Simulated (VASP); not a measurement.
Runs of VASP 6.6.1 on SiC (Moissanite 3C). The structure is cubic, space group F-43m (No. 216). The conventional cell has a = 4.358 Å, b = 4.358 Å, c = 4.358 Å, α = 90.00°, β = 90.00°, γ = 90.00°. Si (site symmetry -43m) is surrounded by 4 C at 1.89 Å. C (site symmetry -43m) has 4 Si at 1.89 Å as nearest neighbours. 

| task | level | potentials or basis | spin | cell | cutoff (eV) | smearing | gap on the mesh (eV) | pressure (GPa) |
| --- | --- | --- | --- | --- | --- | --- | --- | --- |
| single point | MS2 | VASP PAW PBE potentials, release 64 (Si, C) | collinear, random start | as given | 520 | tetrahedron | (b) | (a) |
| relaxation of the atoms | PBE | VASP PAW PBE potentials, release 64 (Si, C) | off | atoms relaxed from: volume scaled by 0.96 | 520 | gaussian 0.05 eV | 1.32 | 13.1 |
| single point | LDA | VASP PAW LDA potentials, release 54 (Si, C) | off | as given | 520 | gaussian 0.02 eV | 1.30 | -4.0 |
| single point | RPBE | VASP PAW PBE potentials, release 64 (Si, C) | off | as given | 500 | gaussian 0.02 eV | 1.36 | 6.0 |

Alike in all rows: k mesh 10 × 10 × 10.

Question: Estimate the missing entries.

Answer: (a) -0.9; (b) 1.67.

Caveats: the PAW data sets were made with another functional, which shifts forces and pressure a little (some runs); the relaxation stopped at its first step, so nothing moved (some runs).

A k mesh can miss the band edges.

Wall times with 2 atoms in the input: LDA single point, 14 s; RPBE single point, 15 s; PBE relaxation, 15 s; MS2 single point, 3.9 min. They ran on one MPI rank of AMD EPYC 7R43 (Zen 3) or Intel Xeon Platinum 8375C (Ice Lake). Launch command of the longest: `mpirun -np 1 vasp_std > vasp.out`. This isn't a like-for-like benchmark. The hosts were shared with other jobs, which can slow a run.
